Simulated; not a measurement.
**Nuclear-site quantities of LiAg as the cell is scaled**

```yaml
crystal:
  lattice:
    - [3.12274, 0.00000, 0.00000]
    - [0.00000, 3.12274, 0.00000]
    - [0.00000, 0.00000, 3.12274]
  atoms:
    - { symbol: Li, position: [0.50000, 0.50000, 0.50000] }
    - { symbol: Ag, position: [0.00000, 0.00000, 0.00000] }
```

Atom numbers follow the list: Li1, Ag2.

Structure from Materials Project entry mp-2426 (possibly hypothetical), not relaxed further.

Method: DFT, LDA, all-electron PAW with datasets made for the crystal, scalar-relativistic.

The runs use a Γ-centred 12×12×12 k mesh, Fermi–Dirac smearing of 0.05 eV, cutoff 260 eV (chosen by the program for this cell), no spin polarisation.

The contact density is the mean electron density over the nuclear volume; its changes follow the s electrons' response to bonding and compression. Changes below are taken from the unscaled cell, where it is 91.569 e/Å³ at Li1, 944566 e/Å³ at Ag2.

The datasets are made afresh for each cell, so very small changes are uncertain.

Q: Does compression raise or lower the contact density at Li1?

A: It raises it, by 0.09 e/Å³ over the whole range.

Q: Tabulate the changes with volume.

A: 
```json
{"V/V(cell)": "0.9405", "P (GPa)": "-0.9", "Δρ(0) Li1 (e/Å³)": "0.05", "Δρ(0) Ag2 (e/Å³)": "3.50"}
{"V/V(cell)": "1.0000", "P (GPa)": "-3.7", "Δρ(0) Li1 (e/Å³)": "0.00", "Δρ(0) Ag2 (e/Å³)": "0.00"}
{"V/V(cell)": "1.0600", "P (GPa)": "-5.7", "Δρ(0) Li1 (e/Å³)": "-0.04", "Δρ(0) Ag2 (e/Å³)": "-3.03"}
```

Timing: 3 timed runs behind this (inputs of 2 atoms) took 5.6 to 9.1 s of wall time each, on one thread (processor not recorded). The program was a development build.
